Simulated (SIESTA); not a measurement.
Crystal: InTe.

```
CELL_PARAMETERS angstrom
0.00000 3.08000 3.08000
3.08000 0.00000 3.08000
3.08000 3.08000 0.00000
ATOMIC_POSITIONS crystal
Te 0.50000 0.50000 0.50000
In 0.00000 0.00000 0.00000
```

| Quantity | Value |
| --- | --- |
| Program | SIESTA 5.4.2 |
| Task | relaxation of cell and atoms |
| Functional | PBE |
| Potentials or basis | PseudoDojo 0.4 standard (PBE files) |
| Basis | DZP (energy shift 0.002 Ry; radii capped at 9.5 bohr) |
| Grid cutoff | 750 Ry |
| Energy shift | 0.002 Ry |
| k mesh | 6 × 6 × 6 |
| Occupations | fermi-dirac, width 0.05 eV |
| Spin | no spin polarisation |

At the start: pressure 4.2 GPa; volume 29.22 Å³/atom.

Problem. How do energy, volume and symmetry change on relaxing?

Solution. Over 4 steps the energy falls by 33.9 meV/atom and the volume is 32.10 Å³/atom (+9.9 %); space group Fm-3m (No. 225, to 0.05 Å).

The path:
| step | energy change (eV) | largest force (eV/Å) | pressure (GPa) | volume (Å³) |
| --- | --- | --- | --- | --- |
| 1 | 0.0000 | 0.0000 | 4.18 | 58.44 |
| 2 | -0.0055 | 0.0000 | 3.97 | 58.66 |
| 3 | -0.0657 | 0.0000 | 0.56 | 63.23 |
| 4 | -0.0678 | 0.0000 | 0.05 | 64.20 |

Final structure:
```
CELL_PARAMETERS angstrom
0.00028 3.17827 3.17827
3.17827 0.00028 3.17827
3.17827 3.17827 0.00028
ATOMIC_POSITIONS crystal
Te 0.50000 0.50000 0.50000
In 0.00000 0.00000 0.00000
```

Caveat: semicore shells carry a single zeta, which can move pressures by several GPa and volumes by a few percent; the basis of atomic orbitals isn't converged, which shifts pressures, moduli and gaps.

Cost: the PBE cell relaxation behind this (2 atoms in its input) needed 2.4 min (wall time) on one thread of Arm Neoverse V2. Command: `siesta InTe.fdf > InTe.out 2>&1`. The host was shared, so the time is rough.
